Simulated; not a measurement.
# CsHgF3: a single-point run

Aim: a sound single-point run of CsHgF3. The structure is shown as the input types it.

Program: an electronic-structure code. Level of theory: density functional or hybrid calculation with the settings of its input, plane waves (as first typed). These are calculated values, not measurements.

### 1 The system as given

It takes space group Pm-3m (No. 221, cubic). Conventional cell: a = 4.585 Å, b = 4.585 Å, c = 4.585 Å, α = 90.00°, β = 90.00°, γ = 90.00°. Around Cs (site symmetry m-3m) lie 12 F at 3.24 Å. Hg (site symmetry m-3m) has 6 F at 2.29 Å as nearest neighbours. F (site symmetry 4/mmm) is surrounded by 2 Hg at 2.29 Å and 4 Cs at 3.24 Å.

As a file:

```xyz
5
Lattice="4.5854 0.0000 0.0000 0.0000 4.5854 0.0000 0.0000 0.0000 4.5854" Properties=species:S:1:pos:R:3 pbc="T T T"
Cs    0.0000    0.0000    0.0000
Hg    2.2927    2.2927    2.2927
F     0.0000    2.2927    2.2927
F     2.2927    0.0000    2.2927
F     2.2927    2.2927    0.0000
```

### 2 The run

input.yaml

```yaml
crystal:
  lattice:
    - [4.5853701706, 0.0, 0.0]
    - [0.0, 4.5853701706, 0.0]
    - [0.0, 0.0, 4.5853701706]
  atoms:
    - { symbol: Cs, position: [0.0, 0.0, 0.0] }
    - { symbol: Hg, position: [0.5, 0.5, 0.5] }
    - { symbol: F, position: [0.0, 0.5, 0.5] }
    - { symbol: F, position: [0.5, 0.0, 0.5] }
    - { symbol: F, position: [0.5, 0.5, 0.0] }
kpoints:
  mp_grid: { grid: [4, 4, 4] }
hamiltonian:
  xc: r2scan
scf:
  occupations: { method: fixed }
  n_extra_bands: 5
  max_iter: 70
output:
  forces: true
  stress: true
  eigenvalues: true
basis:
  ecutwfc: 160
```

The run is started by

```console
dft run input.yaml --threads 4 --pin off --max-ram 4608MiB --backend cpu --events-out ev --progress --plain --runs-dir out
```

Q: Will this input give a usable result? If not, why, and what should change?

This run ends as converged, with warnings (band overlap at count, cutoff below recommended, metallic iterate). It gives a pressure of 22 GPa, which is large; a structure far from rest gives such values too, whatever the setting.

In the input, basis.ecutwfc is 160. The basis cutoff is far too low: the plane waves can't represent the orbitals near the cores. The potentials' recommended cutoff is 500 eV.

Run again and compare: delete basis.ecutwfc (the default then holds).

Of two timed runs behind this (inputs of 5 atoms), the shorter needed 1.3 s of wall time and the longer 3.2 s, on 4 threads of Arm Neoverse N1. For example: r2SCAN single point, 3.2 s. The hosts were shared, so the times are rough. The program was a development build.
